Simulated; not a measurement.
Input and command of a calculation (plane waves; scalar-relativistic PAW potentials unless the input names others):

```yaml
crystal:
  lattice:
    - [0.0, 3.8098839816, 3.8098839816]
    - [3.8098839816, 0.0, 3.8098839816]
    - [3.8098839816, 3.8098839816, 0.0]
  atoms:
    - { symbol: Hf, position: [0.0, 0.0, 0.0] }
    - { symbol: Hf, position: [0.25, 0.25, 0.25] }
    - { symbol: W, position: [0.625, 0.625, 0.625] }
    - { symbol: W, position: [0.125, 0.625, 0.625] }
    - { symbol: W, position: [0.625, 0.625, 0.125] }
    - { symbol: W, position: [0.625, 0.125, 0.625] }
basis:
  ecutwfc: "18.4 Ry"
kpoints:
  mp_grid: { grid: [8, 8, 8] }
hamiltonian:
  xc: pbe
  dispersion: d4
scf:
  occupations: { method: methfessel_paxton, width: 0.15 }
output:
  forces: true
  eigenvalues: true
  stress: true
```

```bash
dft run input.yaml --threads 2 --pin off --max-ram 5120MiB --backend cpu --events-out ev --progress --plain --runs-dir out
```

Abridged log:
```
Warning: basis.ecutwfc = 250.34475346 eV is below the records' recommended 420 eV, and the density's cutoff is lower with it unless basis.ecutrho_ratio is high enough to keep the records' density cutoff: compare with a run at a higher cutoff
Basis set: ecut = 250.34475346 eV, 965 PW (Γ), exchange–correlation on 60×60×60 points (8 copies of the dense FFT grid, shifted against one another)
Bands: 65, of which v1, the nominal top of the filled ones, is band 54 counted from 1 (53 counted from 0)
Symmetry: 48 space group operations
k-points: 29 of 512
SCF iter   1: F=—  HF=-72982.647308 eV  |F-HF|=—  |Δ(HF+E_count)|=         —  Δρ=1.65e-2  dr2=1.08e-1  ethr=1.77e-3  ⟨swp⟩=4.1  Hψ=6688  notcnv=0
SCF iter   2: F=—  HF=-72982.149425 eV  |F-HF|=—  |Δ(HF+E_count)|=   4.98e-1  S|Δr|=    0.00e0  Δρ=9.06e-3  dr2=5.60e-2  ethr=9.98e-5  ⟨swp⟩=2.0  Hψ=3782  notcnv=0  defer=32
SCF iter   3: F=—  HF=-72982.107510 eV  |F-HF|=—  |Δ(HF+E_count)|=   4.19e-2  S|Δr|=    0.00e0  Δρ=4.52e-3  dr2=2.05e-2  ethr=5.18e-5  ⟨swp⟩=2.0  Hψ=2891  notcnv=0  defer=32
SCF iter   4: F=—  HF=-72982.098842 eV  |F-HF|=—  |Δ(HF+E_count)|=   8.67e-3  S|Δr|=    0.00e0  Δρ=5.51e-4  dr2=3.90e-4  ethr=1.90e-5  ⟨swp⟩=2.0  Hψ=3165  notcnv=0  defer=32
SCF iter   5: F=—  HF=-72982.098941 eV  |F-HF|=—  |Δ(HF+E_count)|=   9.85e-5  S|Δr|=    0.00e0  Δρ=1.55e-4  dr2=2.08e-5  ethr=3.61e-7  ⟨swp⟩=2.0  Hψ=3240  notcnv=0  defer=32
SCF iter   6: F=—  HF=-72982.098932 eV  |F-HF|=—  |Δ(HF+E_count)|=   8.98e-6  S|Δr|=    0.00e0  Δρ=2.81e-5  dr2=1.05e-6  ethr=1.92e-8  ⟨swp⟩=2.2  Hψ=3272  notcnv=0  defer=41
SCF iter   7: F=-72982.098931 eV  HF=-72982.098931 eV  |F-HF|=5.57e-9  |Δ(HF+E_count)|=   1.62e-7  S|Δr|=    0.00e0  Δρ=4.16e-6  dr2=1.58e-8  ethr=9.26e-11  ⟨swp⟩=6.2  Hψ=7153  notcnv=0
SCF 1 converged in 7 iterations: F = -72982.098931 eV  dr2 = 1.58e-8
SCF converged after 7 iterations
Stability not checked: this state was not tested for a lower state beside it, because cold or Methfessel-Paxton smearing, or corrected tetrahedra, fill the levels in a way that the test cannot read (fill_not_monotonic; see scf.lower_state_search)
Free energy (F): -72982.098931 eV
Harris-Foulkes:  -72982.098931 eV  (|F-HF|=5.57e-9)
Internal energy: -72982.095510 eV  (E = F + TS)
E sigma→0 (E₀):  -72982.098076 eV
Entropy (-TS):   -0.003422 eV (-0.570 meV/atom)
Fermi energy:    20.366900 eV
  E_disp       = -2.925214  (pairwise vdW)
--- Forces (eV/Å), atoms counted from 1 ---
  atom   1  Hf     0.00000000     0.00000000     0.00000000
  atom   2  Hf     0.00000000     0.00000000     0.00000000
  atom   3  W      0.00000000     0.00000000     0.00000000
  atom   4  W      0.00000000     0.00000000     0.00000000
  atom   5  W      0.00000000     0.00000000     0.00000000
  atom   6  W      0.00000000     0.00000000     0.00000000
--- Stress (GPa, compression-positive) ---
       -4.005662       0.000000       0.000000
        0.000000      -4.005662       0.000000
        0.000000       0.000000      -4.005662
  P = ⅓ Tr σ = -4.0057 GPa (-40.057 kbar)
```

Apart from outputs, empty bands and the relaxation, which only the reference makes, the input differs from a reference run on usual settings in hamiltonian.dispersion: not typed → "d4"; basis.ecutwfc: 420 → "18.4 Ry"; scf.occupations.method: "gaussian" → "methfessel_paxton"; scf.occupations.width: 0.1 → 0.15. The reference, at the same geometry, ended its own course with pressure -0.09 GPa, largest force 0.000 eV/Å, no gap on the mesh. This run converged in 7 SCF iterations with an energy at zero smearing 151 meV/atom above the reference's (the Hamiltonian itself differs), pressure -4.01 GPa, largest force 0.000 eV/Å, no gap on the mesh. Its cutoff is looser than usual. The Hamiltonian differs as well, so the change in the result can't be put down to that alone.

It took 2.8 s on 2 threads of Arm Neoverse V2, on a shared host, peak memory 0.4 GiB.